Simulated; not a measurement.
**Run times of several calculations on K2NaH6N3**

Cell: 48 atoms, space group P4_2/m, a = 7.004 Å, b = 7.004 Å, c = 12.362 Å, α = 90.00°, β = 90.00°, γ = 90.00°.

All runs are DFT with the program on 1 thread of Arm Neoverse N1 (aarch64; 8 cores open to the job, memory cap 3.0 GiB, no GPU), a shared host.

Problem. Rank the runs by wall time, shortest first.
A. single point at relaxed positions, PBE, gradients read without the response of the cores, 420 eV, 4×4×3 k-points, smearing 0.02 eV
B. relaxation of the ions, PBE, 420 eV, 4×4×3 k-points, smearing 0.02 eV
C. single point at relaxed positions, r2SCAN, 500 eV, 4×4×3 k-points, smearing 0.02 eV

Solution. A (3.4 min, 1.3 GiB), C (7.1 min, 2.5 GiB), B (14 min, 1.4 GiB).
